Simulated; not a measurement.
The system is Ba2CoWO6.

```xyz
10
Lattice="0.0000 4.0540 4.0540 4.0540 0.0000 4.0540 4.0540 4.0540 0.0000" Properties=species:S:1:pos:R:3 pbc="T T T"
W     4.0540    4.0540    4.0540
Ba    6.0810    6.0810    6.0810
Ba    2.0270    2.0270    2.0270
Co    0.0000    0.0000    0.0000
O     4.0540    4.0540    5.9796
O     4.0540    4.0540    2.1283
O     4.0540    5.9796    4.0540
O     5.9796    4.0540    4.0540
O     4.0540    2.1283    4.0540
O     2.1283    4.0540    4.0540
```

Base run:

```yaml
Program: an electronic-structure code
Functional: PBEsol
Potentials_or_basis: built-in PAW
Cutoff: "420 eV (not typed: the program's choice for these potentials)"
k_mesh: 5 × 5 × 5
Occupations: fermi-dirac, width 0.05 eV
Spin: collinear spin, ferromagnetic start
Starting_moments: "[0.0, 0.0, 0.0, 2.5, 0.0, 0.0, 0.0, 0.0, 0.0, 0.0] μB"
Fixed_moment: 2.5 μB
```

Its results: pressure -3.7 GPa; site moments W -0.01; Ba -0.00; Co +2.20; O +0.04 μB; largest force 0.590 eV/Å.

After a change of settings the same cell gave: pressure -1.9 GPa; site moments W +0.20; Ba +0.00; Co +2.72; O +0.12 μB; largest force 1.351 eV/Å. Which change was it?
A. fixed moment from 2.5 μB to 0.5 μB; moments at the start from [0.0, 0.0, 0.0, 2.5, 0.0, 0.0, 0.0, 0.0, to [0.0, 0.0, 0.0, 0.5, 0.0, 0.0, 0.0, 0.0,
B. fixed moment from 2.5 μB to 3 μB; moments at the start from [0.0, 0.0, 0.0, 2.5, 0.0, 0.0, 0.0, 0.0, to [0.0, 0.0, 0.0, 3.0, 0.0, 0.0, 0.0, 0.0,
C. fixed moment from 2.5 μB to 1.5 μB; moments at the start from [0.0, 0.0, 0.0, 2.5, 0.0, 0.0, 0.0, 0.0, to [0.0, 0.0, 0.0, 1.5, 0.0, 0.0, 0.0, 0.0,
D. fixed moment from 2.5 μB to 4 μB; moments at the start from [0.0, 0.0, 0.0, 2.5, 0.0, 0.0, 0.0, 0.0, to [0.0, 0.0, 0.0, 4.0, 0.0, 0.0, 0.0, 0.0,

D.

Caveats: the total moment is fixed, so each spin has its own Fermi level; a cell with one magnetic atom can't hold antiferromagnetic order, which such compounds often take; the PAW data sets come from PBE, with cores solved anew for the run's functional, which leaves a small shift of forces and pressure; the thresholds are loose for stress; forces of over 1 eV/Å show positions far from the minimum, so gaps and moduli don't describe the material at rest (some runs).

Cost: 7 timed runs behind this (PBEsol single point; inputs of 10 atoms) needed 4.5 to 5.7 s of wall time each (median 4.9 s), on 4 threads of Arm Neoverse V2. Launch command: `dft run input.yaml --threads 4 --pin off --max-ram 11264MiB --backend cpu --events-out ev --progress --plain --runs-dir out`. The hosts were shared, so the times are rough. The program was a development build.
